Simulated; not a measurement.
**Relaxing HfCo**

Level of theory: DFT PBEsol, scalar-relativistic, plane waves, PAW. (420 eV cutoff, 14×14×14 k-mesh, Gaussian smearing of 0.10 eV, no spin polarisation)

What was changed: relaxed at -1 GPa.

Spin–orbit coupling is left out, which can shift energies with elements as heavy as these.

Command:

```bash
dft run input.yaml --threads 1 --pin off --max-ram 2560MiB --backend cpu --events-out ev --progress --plain --runs-dir out
```

Input:

```yaml
crystal:
  lattice:
    - [3.1201771457, 0.0, 0.0]
    - [0.0, 3.1201771457, 0.0]
    - [0.0, 0.0, 3.1201771457]
  atoms:
    - { symbol: Hf, position: [0.5, 0.5, 0.5] }
    - { symbol: Co, position: [0.0, 0.0, 0.0] }
basis:
  ecutwfc: 420
kpoints:
  mp_grid: { grid: [14, 14, 14] }
hamiltonian:
  xc: pbesol
scf:
  occupations: { method: gaussian, width: 0.1 }
output:
  forces: true
  stress: true
  eigenvalues: true
  write_density: true
  write_potential: true
  elf: true
  volumetric_format: npy
relax:
  adjacent_minimum: "off"
  f_tol: 0.008
  max_steps: 50
  cell: { stress_tol: 0.08, p_target: -1.0 }
```

F is the free energy. Steps run on the plane waves of an earlier cell, but the last one, and at times one on the way, on a freshly chosen basis, so a repeated geometry can differ a little in energy. The relaxation lowers the enthalpy F + PV at the target pressure, so F itself can rise.

Steps:

```json
{"step": "1", "F − F(1) (eV)": "0.0000", "largest force component (eV/Å)": "0.000", "V (Å³/atom)": "15.188", "P (GPa)": "-1.72"}
{"step": "2", "F − F(1) (eV)": "-0.0017", "largest force component (eV/Å)": "0.000", "V (Å³/atom)": "15.076", "P (GPa)": "-0.41"}
{"step": "3", "F − F(1) (eV)": "-0.0011", "largest force component (eV/Å)": "0.000", "V (Å³/atom)": "15.126", "P (GPa)": "-1.00"}
{"step": "4", "F − F(1) (eV)": "-0.0011", "largest force component (eV/Å)": "0.000", "V (Å³/atom)": "15.126", "P (GPa)": "-1.01"}
```

Relaxed structure:

```
CELL_PARAMETERS angstrom
3.11590 0.00000 0.00000
0.00000 3.11590 0.00000
0.00000 0.00000 3.11590
ATOMIC_POSITIONS crystal
Hf 0.50000 0.50000 0.50000
Co 0.00000 0.00000 0.00000
```

It takes space group Pm-3m (No. 221, cubic). Conventional cell: a = 3.116 Å, b = 3.116 Å, c = 3.116 Å, α = 90.00°, β = 90.00°, γ = 90.00°. Around Hf (site symmetry m-3m) lie 8 Co at 2.70 Å. Co (site symmetry m-3m) has 8 Hf at 2.70 Å as nearest neighbours.

The run converged. The run took 13 s on 1 thread of Intel(R) Xeon(R) 6975P-C (Granite Rapids) (shared host), peak memory 0.46 GiB.